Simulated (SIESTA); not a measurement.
**CSO in SIESTA: the effect of functional**

Crystal: CSO.

```
CELL_PARAMETERS angstrom
2.60072 -3.62786 0.00000
2.60072 3.62786 0.00000
-0.93099 0.00000 4.14162
ATOMIC_POSITIONS crystal
S 0.31168 0.31168 0.99850
O 0.78374 0.78374 0.43643
C 0.58039 0.58039 0.24835
```

The cell comes from a database or a generator and needn't be the stable form of this composition.

Alike in all runs:

- Program: SIESTA 5.4.2
- Task: band structure
- Basis: DZP (energy shift 0.003 Ry)
- Grid cutoff: 800 Ry
- Energy shift: 0.003 Ry
- k mesh: 7 × 7 × 7
- Occupations: fermi-dirac, width 0.05 eV
- Spin: no spin polarisation

| functional | potentials or basis | gap on the mesh (eV) | pressure (GPa) | largest force (eV/Å) |
| --- | --- | --- | --- | --- |
| AM05 | PseudoDojo 0.4 standard (PBEsol files) | 4.98 | 2.4 | 1.43 |
| BLYP | PseudoDojo 0.4 standard (PBE files) | ? | ? | ? |
| vdW-DF-cx | PseudoDojo 0.4 standard (PBE files) | 4.96 | 2.5 | 1.82 |

**Question.** What does the run with functional BLYP give?

**Answer.** gap on the mesh 4.92 eV; pressure 3.9 GPa; largest force 2.20 eV/Å.

Caveats: the potentials were made for another functional, which shifts forces and pressure; the basis of atomic orbitals isn't converged, which shifts pressures, moduli and gaps.

Wall times with 3 atoms in the input: BLYP band structure, 23 s; AM05 band structure, 24 s; vdW-DF-cx band structure, 60 s. They ran on one thread of Arm Neoverse V1. Launch command of the longest: `siesta < CSO.fdf > CSO.out 2>&1`. This isn't a like-for-like benchmark. The hosts were shared with other jobs, which can slow a run.
